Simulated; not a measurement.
# InCl: the band gap up the ladder of functionals

The task here is to estimate one member of a computed series from the others.

Code: an electronic-structure code. PAW datasets, plane waves. Calculated at 0 K for a non-magnetic cell.

## Starting point

The cell was relaxed beforehand with r2SCAN+rVV10.

Space group Cmcm (No. 63), orthorhombic; conventional cell a = 4.190 Å, b = 12.117 Å, c = 4.432 Å, 28.13 Å³ an atom. Near In stand 5 Cl at 2.81–3.12 Å; near Cl stand 5 In at 2.81–3.12 Å.

Structure file:

Space group Cmcm (No. 63). a = 4.190 Å, b = 12.117 Å, c = 4.432 Å, α = 90.00°, β = 90.00°, γ = 90.00°
```csv
atom,site,symmetry,x,y,z
In,4c,m2m,0.0000,0.6074,0.7500
Cl,4c,m2m,0.5000,0.6604,0.2500
```

Set-up of the first run:

input.yaml

```yaml
crystal:
  lattice:
    - [2.0948048144, -6.0585925351, 0.0]
    - [2.0948048144, 6.0585925351, 0.0]
    - [0.0, 0.0, 4.4321108471]
  atoms:
    - { symbol: In, position: [0.392567138, 0.607432862, 0.75] }
    - { symbol: In, position: [0.607432862, 0.392567138, 0.25] }
    - { symbol: Cl, position: [0.8396089671, 0.1603910329, 0.25] }
    - { symbol: Cl, position: [0.1603910329, 0.8396089671, 0.75] }
kpoints:
  mp_grid: { grid: [6, 6, 6] }
  band_path:
    path:
      - [[0.0, 0.0, 0.0], [-0.5, 0.5, 1.192274302972e-34], [-0.2798870909067, 0.7201129090933, -7.690693037447e-34]]
      - [[0.2798870909067, 0.2798870909067, -1.129523887432e-33], [0.0, 0.0, 0.0], [-3.533141171894e-50, 9.578479064557e-51, 0.5], [0.2798870909067, 0.2798870909067, 0.5]]
      - [[-0.2798870909067, 0.7201129090933, 0.5], [-0.5, 0.5, 0.5], [-0.5, 0.5, 1.192274302972e-34]]
      - [[0.0, 0.0, 0.0], [2.01339400334e-17, 0.5, -9.492965955882e-34], [2.01339400334e-17, 0.5, 0.5], [-3.533141171894e-50, 9.578479064557e-51, 0.5], [-0.5, 0.5, 0.5]]
    npoints: 10
hamiltonian:
  xc: pbe
scf:
  occupations: { method: fermi_dirac, width: 0.02 }
  n_extra_bands: 5
output:
  forces: true
  stress: true
  eigenvalues: true
  write_density: true
  write_potential: true
  elf: true
  volumetric_format: npy
```

Run with:

```console
$ dft run input.yaml --threads 2 --pin off --max-ram 2211MiB --backend cpu --events-out ev --progress --plain --runs-dir out
```

Among the steps run: PBE band path; Single point with r2SCAN; HSE06 at the same geometry; Single point with PBE+SOC; PBE0 at the same geometry; Single point with LDA; G0W0 on PBE.

One table of the session follows, with a row left open; its other results are not shown here.

```
                     level  gap (eV)
                       PBE      1.03
                    r2SCAN      1.19
                     HSE06         ?
                   PBE+SOC      1.01
                      PBE0      2.02
                       LDA      0.97
G0W0@PBE (335 empty bands)      1.83
```

Estimate the missing values for HSE06.

The run gave: gap (eV): 1.43. In the column «gap (eV)» it lies between r2SCAN (1.19) and G0W0@PBE (335 empty bands) (1.83).

Meshes: PBE 6×6×6, r2SCAN 6×6×6, HSE06 4×4×4, PBE+SOC 6×6×6, PBE0 4×4×4, LDA 6×6×6

PBE reaches 56 % of the G0W0@PBE value, and r2SCAN 65 %. PBE0 lies 0.59 eV above HSE06, which differs from it by screening the long-range exchange. The G0W0 figures hold for the stated bands, cutoff and mesh and aren't extrapolated.

To keep in mind: Warnings in the runs' records: stress scf threshold loose, stress exchange threshold loose.

Run times: 7 timed runs behind this (inputs of 4 atoms) took 8.8 s to 5.2 min of wall time each (median 39 s), on 2 threads of Intel Xeon Platinum 8259CL (Skylake/Cascade Lake). Among them: LDA single point, 8.8 s; PBE band structure, 9.5 s; r2SCAN single point, 15 s; PBE0 single point, 3.7 min; HSE06 single point, 4.1 min. The times give a sense of scale, and aren't a controlled comparison. The hosts were shared, and the program was a development build.
